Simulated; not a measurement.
SiO2: gradients before and after relaxing the atoms

Start: an entry of the Crystallography Open Database (COD; perhaps a calculated or model structure), taken as it stands.

```
CELL_PARAMETERS angstrom
7.09000 0.00000 0.00000
0.00000 7.22000 0.00000
0.00000 0.00000 7.30000
ATOMIC_POSITIONS crystal
Si 0.47500 0.47300 0.46800
Si 0.02500 0.52700 0.96800
Si 0.52500 0.97300 0.03200
Si 0.97500 0.02700 0.53200
Si 0.72800 0.74100 0.73400
Si 0.77200 0.25900 0.23400
Si 0.27200 0.24100 0.76600
Si 0.22800 0.75900 0.26600
O 0.60100 0.62500 0.59800
O 0.89900 0.37500 0.09800
O 0.39900 0.12500 0.90200
O 0.10100 0.87500 0.40200
O 0.09300 0.11500 0.68900
O 0.40700 0.88500 0.18900
O 0.90700 0.61500 0.81100
O 0.59300 0.38500 0.31100
O 0.10400 0.68500 0.09600
O 0.39600 0.31500 0.59600
O 0.89600 0.18500 0.40400
O 0.60400 0.81500 0.90400
O 0.69000 0.08000 0.12900
O 0.81000 0.92000 0.62900
O 0.31000 0.58000 0.37100
O 0.19000 0.42000 0.87100
```

Sites (sets of like atoms) are named by element and the number of their first atom in this list.

The numbers come from a DFT calculation (PBE, plane waves and PAW (field gradients read without the response of the frozen cores, which leaves them typically 4 to 6 % off), scalar-relativistic, 420 eV cutoff, Γ-centred 3×3×3 k-points, Fermi–Dirac smearing 0.02 eV).

The largest force at the start is 3.4 eV/Å. Relaxing the ions at fixed cell moves them by 0.587 Å at most (atom 16, O) and 0.360 Å rms.

| site | atom | moved (Å) | first shell before | first shell after | V_zz before (10²¹ V/m²) | η before |
| --- | --- | --- | --- | --- | --- | --- |
| Si1 | 1 | 0.268 | 4 O at 1.55–1.70 Å | 4 O at 1.62–1.63 Å | 3.17 | 0.11 |
| Si5 | 5 | 0.193 | 4 O at 1.58–1.66 Å | 4 O at 1.62–1.63 Å | -1.41 | 0.74 |
| O9 | 9 | 0.380 | 2 Si at 1.58–1.70 Å, angle 172° | 2 Si at 1.62–1.63 Å, angle 151° | 11.14 | 0.03 |
| O13 | 13 | 0.587 | 2 Si at 1.55–1.66 Å, angle 152° | 2 Si at 1.62 Å, angle 151° | 9.59 | 0.15 |
| O17 | 17 | 0.238 | 2 Si at 1.58–1.61 Å, angle 153° | 2 Si at 1.62–1.63 Å, angle 151° | 9.69 | 0.06 |
| O21 | 21 | 0.350 | 2 Si at 1.57–1.61 Å, angle 151° | 2 Si at 1.62–1.63 Å, angle 151° | 9.43 | 0.23 |

Question: What are V_zz and η after the relaxation?

Answer: 

```json
{"site": "Si1", "atom": "1", "V_zz after": "0.49", "η after": "0.17", "change of V_zz": "-2.68"}
{"site": "Si5", "atom": "5", "V_zz after": "0.35", "η after": "0.88", "change of V_zz": "–"}
{"site": "O9", "atom": "9", "V_zz after": "10.37", "η after": "0.09", "change of V_zz": "-0.77"}
{"site": "O13", "atom": "13", "V_zz after": "10.37", "η after": "0.12", "change of V_zz": "+0.78"}
{"site": "O17", "atom": "17", "V_zz after": "10.37", "η after": "0.09", "change of V_zz": "+0.68"}
{"site": "O21", "atom": "21", "V_zz after": "10.36", "η after": "0.12", "change of V_zz": "+0.93"}
```

The largest change of V_zz along a kept axis is on Si1, from 3.17 to 0.49. In per cent, |V_zz| changes by -85 on Si, -7 to +10 on O (all sites that start above 0.5, bar those whose gradient vanishes or changes sign or whose main axis turns by over 40°). On O13, Si1 V_xx and V_yy change places (or their axes turn by over 50°), so the two values of η hide a larger change. On Si5 the largest principal value lies along another axis in the second run, so the two V_zz can't be compared directly. Forces this large mark an entry whose positions are poorly determined or wrongly transcribed.

Before: The database positions are far from the calculated equilibrium, so these values describe the entry as written and may be far from the real compound's.
After: The database positions were far from equilibrium, so the relaxed structure may not be the compound's real one.

Of two timed runs behind this (inputs of 24 atoms), the shorter took 10 s of wall time and the longer 81 s, on one thread of AMD EPYC 9R45 (Zen 5). Launch command: `dft run input.yaml --threads 1 --pin off --max-ram 3072MiB --backend cpu --events-out ev --progress --plain --runs-dir out`. The hosts were shared, and the program was a development build.
